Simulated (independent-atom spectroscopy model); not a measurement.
K₂PAu: neutron scattering length density

Material: K₂PAu, density 4.559 g/cm³ (from a cell in the Crystallography Open Database). Computed from tabulated neutron scattering lengths and cross sections; absorption goes as the wavelength, and magnetic scattering is left out.

Wavelength 4 Å.

* Scattering length density: 1.83 × 10⁻⁶ Å⁻²
* Critical q: 0.00958 Å⁻¹
* Absorption coefficient: 2.05 cm⁻¹
* Incoherent coefficient: 0.00874 cm⁻¹
* N × coherent cross section (no crystal structure): 0.126 cm⁻¹
* 1/e length, absorption and incoherent: 4.85 mm
* X-ray scattering length density at Cu Kα (rₑNΣf₁, Henke): 32.6 × 10⁻⁶ Å⁻²
